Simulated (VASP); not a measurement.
Crystal: NaCNO.

```
CELL_PARAMETERS angstrom
4.39522 -4.74427 0.00000
4.39522 4.74427 0.00000
-4.09684 0.00000 4.40486
ATOMIC_POSITIONS crystal
Na 0.04895 0.04895 0.57029
O 0.10683 0.10683 0.26882
N 0.87468 0.87468 0.72001
C 0.98954 0.98954 0.99088
```

The cell comes from a database or a generator and needn't be the stable form of this composition.

| Quantity | Value |
| --- | --- |
| Program | VASP 6.6.1 |
| Task | single point |
| Functional | PBE |
| Potentials or basis | VASP PAW PBE potentials, release 64 (Na_pv, O, N, C) |
| Cutoff | 520 eV |
| k mesh | 5 × 5 × 6 |
| Occupations | fermi-dirac, width 0.05 eV |
| Spin | no spin polarisation |

On this cell: pressure 0.0 GPa; largest force 0.214 eV/Å; band gap on the k mesh 3.80 eV, indirect (least direct gap 3.84 eV).

The same run follows on a disturbed copy (atoms moved at random, drawn with an rms of 0.05 Å):

```xyz
4
Lattice="4.3952 -4.7443 0.0000 4.3952 4.7443 0.0000 -4.0968 0.0000 4.4049" Properties=species:S:1:pos:R:3 pbc="T T T"
Na   -1.9585    0.0426    2.4824
O    -0.1567   -0.0303    1.1799
N     4.7751   -0.0081    3.1833
C     4.6441    0.0240    4.3455
```

Question: What changes?

Answer: The energy moves by +14.8 meV/atom; pressure 0.7 GPa; largest force 3.579 eV/Å; band gap on the k mesh 3.90 eV, indirect (least direct gap 3.94 eV).

Forces on the atoms (eV/Å):
```
Na   0.405  0.004 -0.272
O   -0.263  0.276 -0.735
N    0.090  0.168 -2.536
C   -0.233 -0.448  3.544
```

Stress tensor (GPa, compression positive):
```
 0.33  0.01 -0.65
 0.01 -0.20  0.10
-0.65  0.10  1.97
```

Caveats: the standard files for N, O and F lose accuracy on very short bonds; an odd mesh through Γ misses points on the zone boundary, where band edges often lie.

Cost: of two timed runs behind this (PBE single point; inputs of 4 atoms), the shorter took 2.3 min of wall time and the longer 4 min, on one MPI rank of Intel Xeon Platinum 8488C (Sapphire Rapids). Launch command: `mpirun -np 1 vasp_std > vasp.out`. The hosts were shared, so the times are rough.
